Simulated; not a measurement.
# Al₄C₃: field gradients at two levels of theory

Cell: a COD entry, atoms as given.

Space group R-3m:H (No. 166); a = 3.3290, c = 24.9800 Å, γ = 120.00°.

| site | Wyckoff | site symmetry | x | y | z |
| --- | --- | --- | --- | --- | --- |
| Al1 | 6c | 3m | 0.0000 | 0.0000 | 0.1280 |
| Al3 | 6c | 3m | 0.0000 | 0.0000 | 0.2930 |
| C5 | 6c | 3m | 0.0000 | 0.0000 | 0.2170 |
| C7 | 3a | -3m | 0.0000 | 0.0000 | 0.0000 |

One atom of each set is listed; the run and its k-mesh use a cell of 7 atoms with edges of 8.55, 8.55, 8.55 Å.

First run. The numbers come from a DFT calculation (PBE, plane waves and PAW, scalar-relativistic, 420 eV cutoff, Γ-centred 11×11×11 k-points, Fermi–Dirac smearing 0.01 eV).

| site | V_zz (10²¹ V/m²) | η |
| --- | --- | --- |
| Al1 | 5.39 | 0.00 |
| Al3 | -4.16 | 0.00 |
| C5 | 1.04 | 0.00 |
| C7 | -0.47 | 0.00 |

Second run. The same atoms and settings, except that the functional is r2SCAN and the cutoff is 500 eV.

(1) Given the first result, estimate the second.

Answers

(1) 

```csv
site,V_zz,η,change of V_zz
Al1,5.37,0.00,-0.02
Al3,-4.20,0.00,-0.04
C5,1.06,0.00,+0.02
C7,-0.52,0.00,-0.05
```

The largest change of V_zz is on C7, from -0.47 to -0.52. In per cent, |V_zz| changes by 0 to +1 on Al, +2 on C (all sites that start above 0.5).

For the first run: The largest force is 0.6 eV/Å, so the atoms aren't at the calculated equilibrium and relaxing them would move these values.
For the second run: The largest force is 0.7 eV/Å, so the atoms aren't at the calculated equilibrium and relaxing them would move these values. With these PAW files V_zz is typically within 2 to 3 % of all-electron values, but misses above 10 % occur on Al.

Cost: of two timed runs behind this (inputs of 7 atoms), the shorter took 14 s of wall time and the longer 37 s, on one thread of Arm Neoverse V2. Launch command: `dft run input.yaml --threads 1 --pin off --max-ram 3072MiB --backend cpu --events-out ev --progress --plain --runs-dir out`. The hosts were shared, so the times are rough. The program was a development build.
